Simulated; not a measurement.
Runs of the program on CrN. Symmetry: F-43m, No. 216, cubic system. Conventional cell: a = 4.400 Å, b = 4.400 Å, c = 4.400 Å, α = 90.00°, β = 90.00°, γ = 90.00°. Cr (site symmetry -43m) has 4 N at 1.91 Å as nearest neighbours. N (site symmetry -43m) has 4 Cr at 1.91 Å as nearest neighbours. The cell comes from a database or a generator and needn't be the stable form of this composition.

| fixed moment (μB) | pressure (GPa) | moment (μB) |
| --- | --- | --- |
| 0.8 | -10.2 | 0.80 |
| 3.0 | (a) | 3.00 |
| 3.8 | 36.0 | 3.80 |
| 4.5 | 55.1 | 4.50 |
| 6.0 | 100.2 | 6.00 |

Alike in all rows: task single point; level PBE; potentials or basis built-in PAW; spin collinear, ferromagnetic start; cell as given; k mesh 9 × 9 × 9; cutoff (eV) 420; smearing fermi-dirac 0.05 eV.

Fill in the values left out.

(a) 17.1.

Caveats: the total moment is fixed, so each spin has its own Fermi level; a cell with one magnetic atom can't hold antiferromagnetic order, which such compounds often take; the thresholds are loose for stress; the pressure on the cell as given is tens of GPa (some runs).

Time and hardware: 5 timed runs behind this (PBE single point; inputs of 2 atoms) needed 1.3 to 1.5 s of wall time each (median 1.5 s), on 2 threads of Arm Neoverse V2. The hosts were shared with other jobs. The program was a development build.
